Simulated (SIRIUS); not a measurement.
# CuI (P4/nmm) in SIRIUS: equation of state, part 3 of 3

SIRIUS 7.12.0. Earlier steps stand in the parts before.

### 6 Equation of state, PBEsol, 28.50 Å³/atom (volume scaled by 1.04)

sirius.json reads:

```json
{
  "control": {
    "processing_unit": "cpu",
    "std_evp_solver_name": "lapack",
    "gen_evp_solver_name": "lapack",
    "verbosity": 2,
    "print_forces": false,
    "ortho_rf": true,
    "use_second_variation": true,
    "rmt_max": 3.0,
    "num_bands_to_print": 24,
    "save_wf": true
  },
  "parameters": {
    "electronic_structure_method": "full_potential_lapwlo",
    "xc_functionals": ["XC_GGA_X_PBE_SOL", "XC_GGA_C_PBE_SOL"],
    "core_relativity": "dirac",
    "valence_relativity": "iora",
    "num_fv_states": 55,
    "smearing": "fermi_dirac",
    "smearing_width": 0.0018374661,
    "pw_cutoff": 20,
    "gk_cutoff": 3.76,
    "lmax_apw": 11,
    "lmax_rho": 8,
    "lmax_pot": 8,
    "num_mag_dims": 0,
    "auto_rmt": 0,
    "ngridk": [7, 7, 4],
    "shiftk": [0, 0, 0],
    "num_dft_iter": 80,
    "energy_tol": 1e-07,
    "density_tol": 1e-05,
    "use_symmetry": true
  },
  "settings": {"tol_ne": 1e-10},
  "iterative_solver": {"type": "exact"},
  "mixer": {"type": "anderson", "beta": 0.5, "max_history": 8},
  "unit_cell": {
    "lattice_vectors": [[7.8310642409, 0.0, 0.0], [0.0, 7.8310642409, 0.0], [0.0, 0.0, 12.5433809039]],
    "atom_types": ["Cu", "I"],
    "atom_files": {"Cu": "Cu.json", "I": "I.json"},
    "atoms": {"Cu": [[0.0, 0.0, 0.0], [0.5, 0.5, 0.0]], "I": [[0.0, 0.5, 0.74303436], [0.5, 0.0, 0.25696564]]}
  }
}
```

Cu.json reads:

```json
{
  "name": "copper",
  "symbol": "Cu",
  "number": 29,
  "mass": 63.546,
  "rmin": 1e-06,
  "rmt": 2.34,
  "nrmt": 800,
  "rinf": 15.61,
  "core": "1s2s2p",
  "valence": [
    {"basis": [{"enu": -0.07, "dme": 0, "n": 0, "auto": 0}, {"enu": -0.07, "dme": 1, "n": 0, "auto": 0}]},
    {"l": 0, "n": 1, "basis": [{"enu": 0.03, "dme": 0, "n": 0, "auto": 0}]},
    {"l": 1, "n": 2, "basis": [{"enu": 0.03, "dme": 0, "n": 0, "auto": 0}]},
    {"l": 2, "n": 3, "basis": [{"enu": 0.03, "dme": 0, "n": 0, "auto": 0}]},
    {"l": 3, "n": 4, "basis": [{"enu": 0.03, "dme": 0, "n": 0, "auto": 0}]}
  ],
  "lo": [
    {"l": 0, "basis": [{"enu": 0.03, "dme": 0, "n": 0, "auto": 0}, {"enu": 0.03, "dme": 1, "n": 0, "auto": 0}]},
    {
      "l": 0,
      "basis": [{"enu": -3.9759, "dme": 0, "n": 3, "auto": 1}, {"enu": -3.9759, "dme": 1, "n": 3, "auto": 1}]
    },
    {
      "l": 0,
      "basis": [{"enu": -3.9759, "dme": 1, "n": 3, "auto": 1}, {"enu": 0.03, "dme": 0, "n": 0, "auto": 0}]
    },
    {"l": 0, "basis": [{"enu": 0.03, "dme": 0, "n": 0, "auto": 0}, {"enu": 2.9521, "dme": 0, "n": 0, "auto": 0}]},
    {"l": 1, "basis": [{"enu": 0.03, "dme": 0, "n": 0, "auto": 0}, {"enu": 0.03, "dme": 1, "n": 0, "auto": 0}]},
    {
      "l": 1,
      "basis": [{"enu": -2.4353, "dme": 0, "n": 3, "auto": 1}, {"enu": -2.4353, "dme": 1, "n": 3, "auto": 1}]
    },
    {
      "l": 1,
      "basis": [{"enu": -2.4353, "dme": 1, "n": 3, "auto": 1}, {"enu": 0.03, "dme": 0, "n": 0, "auto": 0}]
    },
    {"l": 1, "basis": [{"enu": 0.03, "dme": 0, "n": 0, "auto": 0}, {"enu": 3.3904, "dme": 0, "n": 0, "auto": 0}]},
    {"l": 2, "basis": [{"enu": 0.03, "dme": 0, "n": 0, "auto": 0}, {"enu": 0.03, "dme": 1, "n": 0, "auto": 0}]},
    {"l": 2, "basis": [{"enu": 0.03, "dme": 1, "n": 0, "auto": 0}, {"enu": 0.03, "dme": 2, "n": 0, "auto": 0}]},
    {"l": 2, "basis": [{"enu": 0.03, "dme": 0, "n": 0, "auto": 0}, {"enu": 2.879, "dme": 0, "n": 0, "auto": 0}]},
    {"l": 3, "basis": [{"enu": 0.03, "dme": 0, "n": 0, "auto": 0}, {"enu": 0.03, "dme": 1, "n": 0, "auto": 0}]},
    {"l": 3, "basis": [{"enu": 0.03, "dme": 0, "n": 0, "auto": 0}, {"enu": 3.2077, "dme": 0, "n": 0, "auto": 0}]}
  ],
  "free_atom": [... radial grid and density of the free atom, the start of the SCF ...]
}
```

I.json reads:

```json
{
  "name": "iodine",
  "symbol": "I",
  "number": 53,
  "mass": 126.90447,
  "rmin": 1e-06,
  "rmt": 2.48,
  "nrmt": 800,
  "rinf": 13.27,
  "core": "1s2s2p3s3p3d4s",
  "valence": [
    {"basis": [{"enu": -0.07, "dme": 0, "n": 0, "auto": 0}, {"enu": -0.07, "dme": 1, "n": 0, "auto": 0}]},
    {"l": 0, "n": 1, "basis": [{"enu": -0.1104, "dme": 0, "n": 0, "auto": 0}]},
    {"l": 1, "n": 2, "basis": [{"enu": 0.03, "dme": 0, "n": 0, "auto": 0}]},
    {"l": 2, "n": 3, "basis": [{"enu": 0.03, "dme": 0, "n": 0, "auto": 0}]},
    {"l": 3, "n": 4, "basis": [{"enu": 0.03, "dme": 0, "n": 0, "auto": 0}]}
  ],
  "lo": [
    {
      "l": 0,
      "basis": [{"enu": -0.1104, "dme": 0, "n": 0, "auto": 0}, {"enu": -0.1104, "dme": 1, "n": 0, "auto": 0}]
    },
    {
      "l": 0,
      "basis": [{"enu": -0.1104, "dme": 1, "n": 0, "auto": 0}, {"enu": -0.1104, "dme": 2, "n": 0, "auto": 0}]
    },
    {
      "l": 0,
      "basis": [{"enu": -0.1104, "dme": 0, "n": 0, "auto": 0}, {"enu": 1.8406, "dme": 0, "n": 0, "auto": 0}]
    },
    {"l": 1, "basis": [{"enu": 0.03, "dme": 0, "n": 0, "auto": 0}, {"enu": 0.03, "dme": 1, "n": 0, "auto": 0}]},
    {
      "l": 1,
      "basis": [{"enu": -4.3767, "dme": 0, "n": 4, "auto": 1}, {"enu": -4.3767, "dme": 1, "n": 4, "auto": 1}]
    },
    {
      "l": 1,
      "basis": [{"enu": -4.3767, "dme": 1, "n": 4, "auto": 1}, {"enu": 0.03, "dme": 0, "n": 0, "auto": 0}]
    },
    {"l": 1, "basis": [{"enu": 0.03, "dme": 0, "n": 0, "auto": 0}, {"enu": 3.0217, "dme": 0, "n": 0, "auto": 0}]},
    {"l": 2, "basis": [{"enu": 0.03, "dme": 0, "n": 0, "auto": 0}, {"enu": 0.03, "dme": 1, "n": 0, "auto": 0}]},
    {
      "l": 2,
      "basis": [{"enu": -1.5562, "dme": 0, "n": 4, "auto": 1}, {"enu": -1.5562, "dme": 1, "n": 4, "auto": 1}]
    },
    {
      "l": 2,
      "basis": [{"enu": -1.5562, "dme": 1, "n": 4, "auto": 1}, {"enu": 0.03, "dme": 0, "n": 0, "auto": 0}]
    },
    {"l": 2, "basis": [{"enu": 0.03, "dme": 0, "n": 0, "auto": 0}, {"enu": 3.4119, "dme": 0, "n": 0, "auto": 0}]},
    {"l": 3, "basis": [{"enu": 0.03, "dme": 0, "n": 0, "auto": 0}, {"enu": 0.03, "dme": 1, "n": 0, "auto": 0}]},
    {"l": 3, "basis": [{"enu": 0.03, "dme": 0, "n": 0, "auto": 0}, {"enu": 2.8591, "dme": 0, "n": 0, "auto": 0}]}
  ],
  "free_atom": [... radial grid and density of the free atom, the start of the SCF ...]
}
```

sirius_start.json reads:

```json
{
  "control": {
    "processing_unit": "cpu",
    "std_evp_solver_name": "lapack",
    "gen_evp_solver_name": "lapack",
    "verbosity": 1,
    "print_forces": false,
    "ortho_rf": true,
    "use_second_variation": true,
    "rmt_max": 3.0,
    "num_bands_to_print": 24,
    "save_wf": false
  },
  "parameters": {
    "electronic_structure_method": "full_potential_lapwlo",
    "xc_functionals": ["XC_LDA_X", "XC_LDA_C_PW"],
    "core_relativity": "dirac",
    "valence_relativity": "iora",
    "num_fv_states": 55,
    "smearing": "fermi_dirac",
    "smearing_width": 0.0055123983,
    "pw_cutoff": 20,
    "gk_cutoff": 3.01,
    "lmax_apw": 11,
    "lmax_rho": 8,
    "lmax_pot": 8,
    "num_mag_dims": 0,
    "auto_rmt": 0,
    "ngridk": [3, 3, 2],
    "shiftk": [0, 0, 0],
    "num_dft_iter": 30,
    "energy_tol": 0.01,
    "density_tol": 0.05,
    "use_symmetry": true
  },
  "settings": {"tol_ne": 1e-10},
  "iterative_solver": {"type": "exact"},
  "mixer": {"type": "anderson", "beta": 0.5, "max_history": 8},
  "unit_cell": {
    "lattice_vectors": [[7.8310642409, 0.0, 0.0], [0.0, 7.8310642409, 0.0], [0.0, 0.0, 12.5433809039]],
    "atom_types": ["Cu", "I"],
    "atom_files": {"Cu": "Cu.json", "I": "I.json"},
    "atoms": {"Cu": [[0.0, 0.0, 0.0], [0.5, 0.5, 0.0]], "I": [[0.0, 0.5, 0.74303436], [0.5, 0.0, 0.25696564]]}
  }
}
```

Potentials or basis: all-electron FP-LAPW, apw+lo standard.

Started as:

```sh
> OMP_NUM_THREADS=2 sirius.scf --input=sirius_start.json --output=start.json
> OMP_NUM_THREADS=2 sirius.scf --input=sirius.json --output=output.json --task=1
```

Wall time 5 min (2 threads of Arm Neoverse V1, shared host); peak memory 1 GiB.

It converged, with:

```yaml
Free_energy: -477272.7329 eV
Band_gap_on_the_k_mesh: 1.43 eV, direct
All_electrons_inside_the_program's_atomic_spheres: I 50.56; Cu 28.00 (radii Cu 2.34, I 2.48 bohr)
```

Caveat: spin-orbit coupling is left out, which moves the levels of the heavy elements; this functional lacks dispersion, which binds the layers, so the pressure and a relaxed spacing across them are unreliable.

### 7 Equation of state, PBEsol, 29.05 Å³/atom (volume scaled by 1.06)

Changes to sirius.json since step 6:

```diff
@@ -39,3 +39,3 @@
   "unit_cell": {
-    "lattice_vectors": [[7.8310642409, 0.0, 0.0], [0.0, 7.8310642409, 0.0], [0.0, 0.0, 12.5433809039]],
+    "lattice_vectors": [[7.8809449757, 0.0, 0.0], [0.0, 7.8809449757, 0.0], [0.0, 0.0, 12.6232772037]],
     "atom_types": ["Cu", "I"],
```

Cu.json is that of step 6.

I.json is that of step 6.

Changes to sirius_start.json since step 6:

```diff
@@ -39,3 +39,3 @@
   "unit_cell": {
-    "lattice_vectors": [[7.8310642409, 0.0, 0.0], [0.0, 7.8310642409, 0.0], [0.0, 0.0, 12.5433809039]],
+    "lattice_vectors": [[7.8809449757, 0.0, 0.0], [0.0, 7.8809449757, 0.0], [0.0, 0.0, 12.6232772037]],
     "atom_types": ["Cu", "I"],
```

Started as:

```sh
> OMP_NUM_THREADS=2 sirius.scf --input=sirius_start.json --output=start.json
> OMP_NUM_THREADS=2 sirius.scf --input=sirius.json --output=output.json --task=1
```

It took 5.1 min on 2 threads of Arm Neoverse V1, shared host; peak memory 1 GiB.

The run converged. Its results:

- Free energy: -477272.6862 eV
- Band gap on the k mesh: 1.40 eV, direct
- All electrons inside the program's atomic spheres: I 50.56; Cu 27.99 (radii Cu 2.34, I 2.48 bohr)

Caveat: spin-orbit coupling is left out, which moves the levels of the heavy elements; this functional lacks dispersion, which binds the layers, so the pressure and a relaxed spacing across them are unreliable.

### 8 Equation of state, PBEsol

This step only gathers the single runs of the series.

What came out:

- Equilibrium volume: 26.41 Å³/atom
- Bulk modulus at fixed shape and positions: 50 GPa
- Pressure derivative of the bulk modulus: 5.3

Energy against volume, from the lowest point:
```csv
volume (Å³/atom),energy (meV/atom)
25.757,2.55
26.305,0.00
26.853,1.08
27.401,5.33
27.949,12.46
28.497,22.01
29.045,33.70
```

Caveat: the cell was scaled at fixed shape and fractional positions, which overstates the stiffness of a crystal with free parameters, most of all of layers and chains; this functional lacks dispersion, which binds the layers, so the pressure and a relaxed spacing across them are unreliable; the run has no spin polarisation.
